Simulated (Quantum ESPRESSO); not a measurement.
Crystal: TbIn3.

```
Tb In
1.0
     4.58960    0.00000    0.00000
     0.00000    4.58960    0.00000
     0.00000    0.00000    4.58960
Tb In
1 3
Direct
  0.00000 0.00000 0.00000
  0.50000 0.50000 0.00000
  0.50000 0.00000 0.50000
  0.00000 0.50000 0.50000
```

Base run:

| Quantity | Value |
| --- | --- |
| Program | Quantum ESPRESSO 7.5 |
| Functional | PBE |
| Potentials or basis | JTH 2.0 PBE |
| Cutoff | 680 eV |
| Density cutoff | 4082 eV |
| k mesh | 6 × 6 × 6 |
| Occupations | fermi-dirac, width 0.05 eV |
| Spin | collinear spin, ferromagnetic start |
| Starting moments | [6.0, 0.0, 0.0, 0.0] μB |

Its results: band gap on the k mesh none (metal or under the smearing width); pressure 2.6 GPa; net moment 5.85 μB per cell; site moments Tb +5.86; In -0.01 μB.

Task: The run is repeated on the same cell with these changes: functional from PBE to AM05; potentials or basis from JTH 2.0 PBE to SSSP 1.3 efficiency PBE; cutoff from 680 eV to 748 eV; density cutoff from 4082 eV to 5987 eV. What comes out?

Result: Band gap on the k mesh none (metal or under the smearing width); pressure -0.9 GPa; net moment 5.86 μB per cell; site moments Tb +5.87; In -0.01 μB.

Caveats: the magnetic or orbital state may not be the lowest; some levels on the path didn't converge; spin-orbit coupling is left out, which moves the levels of the heavy elements; without U or exact exchange the f levels are misplaced, which can close gaps and shift moments and volumes; the potentials were made for another functional, which shifts forces and pressure (some runs).

Wall time of the runs with 4 atoms in the input: PBE band structure, 16 min; AM05 band structure, 36 min. They ran on one thread of Arm Neoverse V1. Each time covers all that its run computed. The hosts were shared, so the times are rough.
